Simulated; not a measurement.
# YSi: single point with PBE

YSi:

```
CELL_PARAMETERS angstrom
2.14330 -5.28377 0.00000
2.14330 5.28377 0.00000
0.00000 0.00000 3.83365
ATOMIC_POSITIONS crystal
Y 0.85937 0.14063 0.25000
Y 0.14063 0.85937 0.75000
Si 0.57552 0.42448 0.25000
Si 0.42448 0.57552 0.75000
```

The cell is a database's computed one.

```yaml
Program: an electronic-structure code
Task: single point
Functional: PBE
Potentials_or_basis: built-in PAW
Cutoff: "420 eV (not typed: the program's choice for these potentials)"
k_mesh: 7 × 7 × 7
Occupations: gaussian, width 0.018 eV
Spin: no spin polarisation
```

```yaml
Pressure: 0.0 GPa
Largest_force: 0.064 eV/Å
Band_gap_on_the_k_mesh: none (metal or under the smearing width)
```

Forces on the atoms (eV/Å):
```
Y    0.000 -0.062  0.000
Y    0.000  0.062  0.000
Si   0.000 -0.064  0.000
Si   0.000  0.064  0.000
```

Stress tensor (GPa, compression positive):
```
-0.05  0.00  0.00
 0.00 -0.32  0.00
 0.00  0.00  0.40
```

Levels at points of the mesh, in eV from the Fermi level:
```
           k point  band 13  band 14  band 15  band 16  band 17  band 18
(0.00, 0.00, 0.00)    -1.70    -1.30     0.17     0.71     1.72     2.54
```

It took 3.8 s on 2 threads of Intel(R) Xeon(R) Platinum 8259CL CPU @ 2.50GHz (Skylake/Cascade Lake), on a shared host, peak memory 0.47 GiB.
